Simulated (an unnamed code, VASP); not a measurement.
# Cross-check of Ga4Ni3 between VASP and the unnamed code

Aim: how closely do two programs agree when they are given the same cell, functional and k mesh?

Program: the unnamed code. Level of theory: plane waves, with VASP 6.6.1 beside it; single point at LDA, single point at PBE and single point at RPBE. Results are calculated unless marked as measured.

The database entry behind the starting cell differs from later determinations by our own check (about 0.2 % long), so it need not match the best structure at ambient conditions.

## Step 1: The structure

The cell holds 7 atoms: 4 Ga and 3 Ni. Cell: a = 2.886 Å, b = 2.886 Å, c = 23.658 Å, α = 90.0°, β = 90.0°, γ = 90.0°. It derives from GaNi. The (1 0 0) slab of GaNi, cut from the database cell (so at first; earlier steps may have moved the atoms). Vacuum lies along c.

## Step 2: VASP: single point, LDA

With cell and atoms fixed, the geometry can't cause a difference; cores, projectors, grids and the points listed under the comparison can.

Lines of VASP's logs that name or quote its potential files are left out.

Contents of INCAR:

```
SYSTEM = Ga4Ni3
PREC = Normal
ENCUT = 450
EDIFF = 1E-06
NELM = 120
ISMEAR = 0
SIGMA = 0.05
LREAL = .FALSE.
ALGO = Normal
GGA = CA
NBANDS = 65
ISPIN = 2
MAGMOM = 0 0 0 0 1 1 1
LMAXMIX = 4
LORBIT = 11
LWAVE = .FALSE.
LCHARG = .FALSE.
KPAR = 4
IDIPOL = 3
LDIPOL = .TRUE.
DIPOL = 0.5 0.5 0.5
LVHAR = .TRUE.
LVACPOTAV = .TRUE.
```

Contents of POSCAR:

```
Ga4Ni3
1.0
    2.8860000000      0.0000000000      0.0000000000
    0.0000000000      2.8860000000      0.0000000000
    0.0000000000      0.0000000000     23.6580000000
Ga Ni
4 3
Direct
    0.0000000000      0.0000000000      0.3170175000
    0.0000000000      0.0000000000      0.4390058300
    0.0000000000      0.0000000000      0.5609941700
    0.0000000000      0.0000000000      0.6829825000
    0.5000000000      0.5000000000      0.3780116700
    0.5000000000      0.5000000000      0.5000000000
    0.5000000000      0.5000000000      0.6219883300
```

Contents of KPOINTS:

```
Automatic mesh
0
Gamma
9 9 1
0 0 0
```

The projector-augmented-wave data sets are Ga_d and Ni_pv (PBE family, release 64).

Command:

```console
$ mpirun -np 4 vasp_std
```

Numbers of over 12 decimals in the logs are rounded to 6 here.

What it wrote:

```text
[banner, memory and clock lines left out]
running    4 mpi-ranks, on    1 nodes
 distrk:  each k-point on    1 cores,    4 groups
 distr:  one band on    1 cores,    1 groups

 POSCAR found type information on POSCAR GaNi
 POSCAR found :  2 types and       7 ions
|                                                                             |
|               ----> ADVICE to this user running VASP <----                  |
|                                                                             |
|     You enforced a specific xc type in the INCAR file but a different       |
|     [... a line on the potential file left out ...]
|     I HOPE YOU KNOW WHAT YOU ARE DOING!                                     |
|                                                                             |

 LDA part: xc-table for (Slater(with rela. corr.)+CA(PZ))
 , standard interpolation
 POSCAR, INCAR and KPOINTS ok, starting setup
 FFT: planning ... GRIDC
 FFT: planning ... GRID_SOFT
 FFT: planning ... GRID
 WAVECAR not read
 entering main loop
       N       E                     dE             d eps       ncg     rms          rms(c)
DAV:   1     0.117507427903E+04    0.11751E+04   -0.51904E+04  4965   0.222E+03
DAV:   2     0.128643273116E+03   -0.10464E+04   -0.10050E+04  3948   0.740E+02
DAV:   3    -0.298140241523E+02   -0.15846E+03   -0.15366E+03  4459   0.235E+02
DAV:   4    -0.387614724280E+02   -0.89474E+01   -0.88766E+01  4661   0.574E+01
DAV:   5    -0.390273158415E+02   -0.26584E+00   -0.26560E+00  4880   0.102E+01    0.199E+01
DAV:   6    -0.430143474467E+02   -0.39870E+01   -0.53789E+01  4304   0.637E+01    0.304E+01
DAV:   7    -0.356813531296E+02    0.73330E+01   -0.15623E+01  4612   0.416E+01    0.627E+00
DAV:   8    -0.357690068662E+02   -0.87654E-01   -0.38733E+00  5170   0.211E+01    0.778E+00
DAV:   9    -0.354605061351E+02    0.30850E+00   -0.14256E+00  4675   0.122E+01    0.307E+00
DAV:  10    -0.354274699426E+02    0.33036E-01   -0.25429E-01  4672   0.357E+00    0.209E+00
DAV:  11    -0.354623257812E+02   -0.34856E-01   -0.85898E-02  4554   0.359E+00    0.171E+00
DAV:  12    -0.355020730186E+02   -0.39747E-01   -0.11577E-01  5037   0.541E+00    0.163E+00
DAV:  13    -0.355323748884E+02   -0.30302E-01   -0.84690E-02  4983   0.285E+00    0.891E-01
DAV:  14    -0.355538732484E+02   -0.21498E-01   -0.13660E-02  4499   0.169E+00    0.565E-01
[...]
DAV:  23    -0.355881505158E+02   -0.43915E-04   -0.10025E-05  3585   0.124E-02    0.896E-03
DAV:  24    -0.355881711113E+02   -0.20595E-04   -0.23636E-06  2917   0.965E-03    0.512E-03
DAV:  25    -0.355881847700E+02   -0.13659E-04   -0.11127E-06  2742   0.470E-03    0.325E-03
DAV:  26    -0.355881989359E+02   -0.14166E-04   -0.15003E-06  2709   0.451E-03    0.166E-03
DAV:  27    -0.355882074052E+02   -0.84693E-05   -0.13338E-06  2718   0.406E-03    0.981E-04
DAV:  28    -0.355882104518E+02   -0.30466E-05   -0.37350E-07  2541   0.334E-03    0.703E-04
DAV:  29    -0.355882117484E+02   -0.12966E-05   -0.14918E-07  2469   0.261E-03    0.342E-04
DAV:  30    -0.355882122159E+02   -0.46756E-06   -0.61952E-08  2509   0.184E-03
|                                                                             |
|           W    W    AA    RRRRR   N    N  II  N    N   GGGG   !!!           |
|           W    W   A  A   R    R  NN   N  II  NN   N  G    G  !!!           |
|           W    W  A    A  R    R  N N  N  II  N N  N  G       !!!           |
|           W WW W  AAAAAA  RRRRR   N  N N  II  N  N N  G  GGG   !            |
|           WW  WW  A    A  R   R   N   NN  II  N   NN  G    G                |
|           W    W  A    A  R    R  N    N  II  N    N   GGGG   !!!           |
|                                                                             |
|     Did not find any points to average over, which means that no vacuum     |
|     field-free region was found. Please increase the size of  your cell     |
|     in the dimension of the dipole correction to obtain accurate            |
|     workfunction values.                                                    |
|                                                                             |

   1 F= -.35588212E+02 E0= -.35585533E+02  d E =-.535862E-02  mag=     0.0000
```

From OUTCAR (step 2):

```text
ion  position               nearest neighbor table
   1  0.000  0.000  0.317-   5 2.50   5 2.50   5 2.50   5 2.50   2 2.89
   2  0.000  0.000  0.439-   5 2.50   5 2.50   5 2.50   5 2.50   6 2.50   6 2.50   6 2.50   6 2.50
                             1 2.89   3 2.89
   3  0.000  0.000  0.561-   7 2.50   7 2.50   7 2.50   7 2.50   6 2.50   6 2.50   6 2.50   6 2.50
                             4 2.89   2 2.89
   4  0.000  0.000  0.683-   7 2.50   7 2.50   7 2.50   7 2.50   3 2.89
   5  0.500  0.500  0.378-   2 2.50   2 2.50   2 2.50   2 2.50   1 2.50   1 2.50   1 2.50   1 2.50

  LATTYP: Found a simple tetragonal cell.
 ALAT       =     2.8860000000
 C/A-ratio  =     8.1975051975

 Subroutine GETGRP returns: Found 16 space group operations
 (whereof 16 operations were pure point group operations)

The static configuration has the point symmetry D_4h.

 Found     15 irreducible k-points:

   k-points           NKPTS =     15   k-points in BZ     NKDIM =     15   number of bands    NBANDS=     65

   dimension x,y,z NGX =    16 NGY =   16 NGZ =  126
   dimension x,y,z NGXF=    32 NGYF=   32 NGZF=  252

   ENCUT  =  450.0 eV  33.07 Ry    5.75 a.u.   4.99  4.99 40.92*2*pi/ulx,y,z

   NELECT =     100.0000    total number of electrons

 k-points in reciprocal lattice and weights: Automatic mesh
   0.00000000  0.00000000  0.00000000       0.012
   0.11111111  0.00000000  0.00000000       0.049
   0.22222222  0.00000000  0.00000000       0.049
   0.33333333  0.00000000  0.00000000       0.049
   0.44444444  0.00000000  0.00000000       0.049
   0.11111111  0.11111111  0.00000000       0.049
   0.22222222  0.11111111  0.00000000       0.099
   0.33333333  0.11111111  0.00000000       0.099
   0.44444444  0.11111111  0.00000000       0.099
[...]
0.44444444  0.33333333  0.00000000       0.099
   0.44444444  0.44444444  0.00000000       0.049

 dipolmoment           0.000000      0.000000     -0.000000 electrons x Angstroem

 average (electrostatic) potential at core
       1 -68.6561       2 -68.8260       3 -68.8260       4 -68.6561       5 -85.4308
       6 -85.4014       7 -85.4308

 E-fermi :   1.0654

 spin component 1
 k-point     1 :       0.0000    0.0000    0.0000
  band No.  band energies     occupation
    ...
     46      -0.3365      1.00000
     47      -0.3364      1.00000
     48      -0.2972      1.00000
     49       0.3763      1.00000
     50       0.5416      1.00000
     51       1.8305      0.00000
     52       3.8590      0.00000
     53       5.3880      0.00000
     54       5.9207      0.00000
     55       6.4228      0.00000
    ...

 k-point     2 :       0.1111    0.0000    0.0000
  band No.  band energies     occupation
    ...
     46      -0.4311      1.00000
     47      -0.3787      1.00000
     48      -0.3614      1.00000
     49       0.3989      1.00000
     50       0.6744      1.00000
     51       2.0874      0.00000
     52       4.1446      0.00000
     53       4.7318      0.00000
     54       5.6036      0.00000
     55       5.7390      0.00000
    ...

 k-point     3 :       0.2222    0.0000    0.0000
  band No.  band energies     occupation
    ...
     46      -0.6188      1.00000
     47      -0.4879      1.00000
     48      -0.3861      1.00000
     49       0.4533      1.00000
     50       1.0249      0.87407
     51       2.2705      0.00000
     52       2.6280      0.00000
     53       2.9949      0.00000
     54       4.5074      0.00000
     55       5.0194      0.00000
    ...

 k-point     4 :       0.3333    0.0000    0.0000
  band No.  band energies     occupation
    ...
     46      -0.6970      1.00000
     47      -0.5385      1.00000
     48      -0.3717      1.00000
     49       0.5014      1.00000
     50       0.8562      1.00000
     51       1.0969      0.18652
     52       1.3322      0.00000
     53       1.6144      0.00000
     54       3.7086      0.00000
     55       4.3450      0.00000
    ...

 k-point     5 :       0.4444    0.0000    0.0000
  band No.  band energies     occupation
    ...
     49       0.4044      1.00000
     50       0.4682      1.00000
     51       0.4802      1.00000
     52       0.8189      1.00000
     53       0.8692      1.00000
     54       3.6440      0.00000
     55       4.5575      0.00000
     56       5.7205      0.00000
     57       6.3916      0.00000
     58       7.8358      0.00000
    ...

 k-point     6 :       0.1111    0.1111    0.0000
  band No.  band energies     occupation
    ...
     46      -0.5085      1.00000
     47      -0.4843      1.00000
     48      -0.4327      1.00000
     49       0.4312      1.00000
     50       0.8263      1.00000
     51       2.3474      0.00000
     52       4.4245      0.00000
     53       4.9397      0.00000
     54       5.1463      0.00000
     55       5.8209      0.00000
    ...

  Total       -5.4132466     -5.4132466     -2.6417149      0.0000000     -0.0000000      0.0000000
  in kB      -44.0146965    -44.0146965    -21.4795831      0.0000000     -0.0000000      0.0000000
  external PRESSURE =     -36.5029920 kB  Pullay stress =       0.0000000 kB

  energy-cutoff  :      450.00
  volume of cell :      197.05
      direct lattice vectors                 reciprocal lattice vectors
     2.886000000  0.000000000  0.000000000     0.346500347  0.000000000  0.000000000
     0.000000000  2.886000000  0.000000000     0.000000000  0.346500347  0.000000000
     0.000000000  0.000000000 23.658000000     0.000000000  0.000000000  0.042269000

 POSITION                                       TOTAL-FORCE (eV/Angst)
 -----------------------------------------------------------------------------------
      0.00000      0.00000      7.50000         0.000000      0.000000      0.172891
      0.00000      0.00000     10.38600         0.000000      0.000000     -0.036891
      0.00000      0.00000     13.27200         0.000000      0.000000      0.036891
      0.00000      0.00000     16.15800         0.000000      0.000000     -0.172891
      1.44300      1.44300      8.94300        -0.000000     -0.000000      0.134670
      1.44300      1.44300     11.82900         0.000000      0.000000     -0.000000
      1.44300      1.44300     14.71500         0.000000     -0.000000     -0.134670
 -----------------------------------------------------------------------------------
    total drift:                                0.000000      0.000000      0.000000

  FREE ENERGIE OF THE ION-ELECTRON SYSTEM (eV)
  ---------------------------------------------------
  free  energy   TOTEN  =       -35.5882122159 eV

  energy  without entropy=      -35.5828535973  energy(sigma->0) =      -35.58553291

 vacuum level on the upper side and lower side of the slab         5.723         5.723

 total charge
# of ion       s       p       d       tot
------------------------------------------
    1        0.948   0.667   9.979  11.595
    2        0.851   0.859  10.041  11.751
    3        0.851   0.859  10.041  11.751
    4        0.948   0.667   9.979  11.595
    5        0.288   6.213   8.126  14.627
    6        0.279   6.219   8.137  14.634
    7        0.288   6.213   8.126  14.627
--------------------------------------------------
tot          4.454  21.697  64.430  90.581

 magnetization (x)
# of ion       s       p       d       tot
------------------------------------------
    1       -0.000  -0.000  -0.000  -0.000
    2        0.000   0.000  -0.000   0.000
    3        0.000   0.000  -0.000   0.000
    4       -0.000  -0.000  -0.000  -0.000
    5       -0.000   0.000   0.000   0.000
    6       -0.000  -0.000   0.000  -0.000
    7       -0.000   0.000   0.000   0.000
--------------------------------------------------
tot         -0.000   0.000   0.000   0.000

[... 5 further parts left out ...]
```

The moments of the start collapse, so the state is non-magnetic; other starts or orders were not tried.

(Part 1 of 3 ends here.)

[Lines on the potential files, build, host, timing and source positions are cut from VASP's logs without a mark.]

[Logs are printed without paths, hosts, clocks, repeated set-up lines and the standing remarks that a program may print on its own settings, such as how far it seeks lower states.]

[Hosts, paths, dates, database ids (printed as entryN), source tags and the programs' standing remarks are cut or masked in the printed files.]
